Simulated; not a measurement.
**Zr3N4: field gradients at two levels of theory**

Cell: a structure deposited in the COD whose atoms were relaxed with PBE, the cell held.

```cif
data_Zr3N4
_symmetry_space_group_name_H-M 'I-43d'
_symmetry_Int_Tables_number 220
_cell_length_a 6.7400
_cell_length_b 6.7400
_cell_length_c 6.7400
_cell_angle_alpha 90.000
_cell_angle_beta 90.000
_cell_angle_gamma 90.000
loop_
_atom_site_label
_atom_site_type_symbol
_atom_site_symmetry_multiplicity
_atom_site_Wyckoff_symbol
_atom_site_fract_x
_atom_site_fract_y
_atom_site_fract_z
Zr Zr 12 a 0.3750 0.0000 0.2500
N N 16 c 0.0687 0.0687 0.0687
```

One atom of each set is listed; the run and its k-mesh use a cell of 14 atoms with edges of 5.84, 5.84, 5.84 Å.

First run. All values are calculated (DFT, PBE, plane waves and PAW, scalar-relativistic, 420 eV cutoff, Γ-centred 6×6×6 k-points, Fermi–Dirac smearing 0.02 eV), not measured.

```tsv
site	V_zz (10²¹ V/m²)	η
Zr	9.98	0.00
N	0.57	0.00
```

Second run. The same atoms and settings, except that the functional is LDA.

**Question.** Given the first result, estimate the second.

**Answer.** 

```json
{"site": "Zr", "V_zz": "10.16", "η": "0.00", "change of V_zz": "+0.18"}
{"site": "N", "V_zz": "0.54", "η": "0.00", "change of V_zz": "-0.03"}
```

The largest change of V_zz is on Zr, from 9.98 to 10.16. In per cent, |V_zz| changes by +2 on Zr, -6 on N (all sites that start above 0.5).

Without spin–orbit coupling (the program notes it for Zr) the gradients can shift by some per cent, and by up to a factor of two, as the program warns. With a gap of 0.7 eV on this mesh, small gradients can still move by 0.1 × 10²¹ V/m² or more as the k-mesh gets denser.
For the second run: At this cell the LDA pressure is -9 GPa, so with LDA the cell would shrink if it were relaxed.

Time and hardware: of two timed runs behind this (inputs of 14 atoms), the shorter needed 7 s of wall time and the longer 18 s, on 4 threads of Intel Xeon Platinum 8259CL (Skylake/Cascade Lake). Launch command: `dft run input.yaml --threads 4 --pin off --max-ram 8192MiB --backend cpu --events-out ev --progress --plain --runs-dir out`. The hosts were shared, and the program was a development build.
